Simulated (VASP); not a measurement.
Runs of VASP 6.6.1 on Al2O3. The structure is trigonal, space group P-3m1 (No. 164). The conventional cell has a = 3.017 Å, b = 3.017 Å, c = 7.575 Å, α = 90.00°, β = 90.00°, γ = 120.00°. Al (site symmetry 3m) is surrounded by 4 O at 1.68 to 1.84 Å. Around O (site symmetry -3m) lie 2 Al at 1.68 Å. Around O (site symmetry 3m) lie 3 Al at 1.84 Å. Measurements of this composition are mostly on another form, of space group No. 167.

| task | level | potentials or basis | cell | k mesh | cutoff (eV) | smearing | k-point spacing | target pressure | other keys | mesh quality | gap on the mesh (eV) | pressure (GPa) | largest force (eV/Å) |
| --- | --- | --- | --- | --- | --- | --- | --- | --- | --- | --- | --- | --- | --- |
| Wannier functions by SCDM | PBE+D4 | VASP PAW PBE potentials, release 64 (Al, O) | atoms moved at random, drawn with an rms of 0.02 Å | 5 × 5 × 2 | 520 | fermi-dirac 0.05 eV | - | - | - | coarse | 2.30 | - | - |
| single point | PBEsol | VASP PAW PBE potentials, release 54 (Al, O) | as given | 10 × 10 × 4 | 520 | gaussian 0.02 eV | - | - | - | not flagged | 2.19 | (b) | 0.19 |
| relaxation of cell and atoms | PBE+D3(BJ) | VASP PAW PBE potentials, release 64 (Al, O_s) | relaxed to 1 GPa | - | 480 | fermi-dirac 0.02 eV | 0.25 | 1 GPa | KSPACING = 0.25; EDIFFG = 0.0001; PSTRESS = 10 | not flagged | 2.41 | 0.9 | 0.02 |
| Born charges and dielectric tensor | PBE | VASP PAW PBE potentials, release 64 (Al, O) | as given | 10 × 10 × 4 | 520 | fermi-dirac 0.1 eV | - | - | - | not flagged | (a) | - | - |

Alike in all rows: no spin polarisation.

Problem. Fill in the values left out.

Solution. (a) 2.29; (b) -3.5.

Caveats: some runs use coarse meshes; the PAW data sets were made with another functional, which shifts forces and pressure a little (some runs); the cell is relaxed towards a set pressure, so the enthalpy falls and the energy may rise (some runs).

A k mesh can miss the band edges.

Run times: 4 timed runs behind this (inputs of 5 atoms) needed 30 s to 4.5 min of wall time each, on one MPI rank of AMD EPYC 9R45 (Zen 5). Of these: PBEsol single point, 30 s; PBE+D3(BJ) cell relaxation, 4.1 min. Launch command: `mpirun -np 1 vasp_std > vasp.out`. The times give a sense of scale, and aren't a controlled comparison. The hosts were shared, so the times are rough.
